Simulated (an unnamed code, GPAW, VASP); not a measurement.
## SiC: 3 runs at one level of theory

```xyz
2
Lattice="0.0000 2.1790 2.1790 2.1790 0.0000 2.1790 2.1790 2.1790 0.0000" Properties=species:S:1:pos:R:3 pbc="T T T"
Si    0.0000    0.0000    0.0000
C     3.2685    3.2685    3.2685
```

Alike in all runs: task single point; functional PBE; k mesh 10 × 10 × 10; occupations gaussian, width 0.013 eV; no spin polarisation; no spin-orbit coupling. Pressure is positive in compression and, in plane waves, holds the error of the finite cutoff.

| program and potentials | plane-wave cutoff (eV) | notes | band gap (eV) | pressure (GPa) |
| --- | --- | --- | --- | --- |
| unnamed code, all-electron LAPW, scalar-relativistic | - | - | 1.36 | 3.28 |
| VASP, PBE PAW files C, Si, 520 eV | 520 | - | 1.36 | 3.21 |
| GPAW, GPAW PAW data sets (gpaw-data 1.2.1) | 800 | - | 1.35 | 4.51 |

The band gap spans 1.35 (GPAW, GPAW PAW data sets (gpaw-data 1.2.1)) to 1.36 eV (unnamed code, all-electron LAPW, scalar-relativistic), with all-electron results at 1.36. The pressure spans 3.21 (VASP, PBE PAW files C, Si, 520 eV) to 4.51 GPa (GPAW, GPAW PAW data sets (gpaw-data 1.2.1)), with all-electron results at 3.28. The gap is indirect and read on the mesh alone.

The functional is the same throughout but for its coding, so the spread measures potentials, basis and numerics; runs on potential files found faulty are left out.

Cost of the runs:

|  | unnamed code | VASP | GPAW |
| --- | --- | --- | --- |
| wall time | 5.2 s | - | - |
| run on | 1 thread | 1 core | 1 thread |
| processor | Intel Xeon Platinum 8488C (Sapphire Rapids) | AMD EPYC 7R43 (Zen 3) | Arm Neoverse V1 |
| launch command | `dft run input.yaml --threads 1 --pin off --max-ram 3072MiB --backend cpu --events-out ev --progress --plain --runs-dir out` | `mpirun -np 1 vasp_std > vasp.out` | `OMP_NUM_THREADS=1 python run.py` |

Each time is that of a single run on a host shared with other jobs, which can slow it. A run may also have computed things that aren't shown. The unnamed code was a development build.
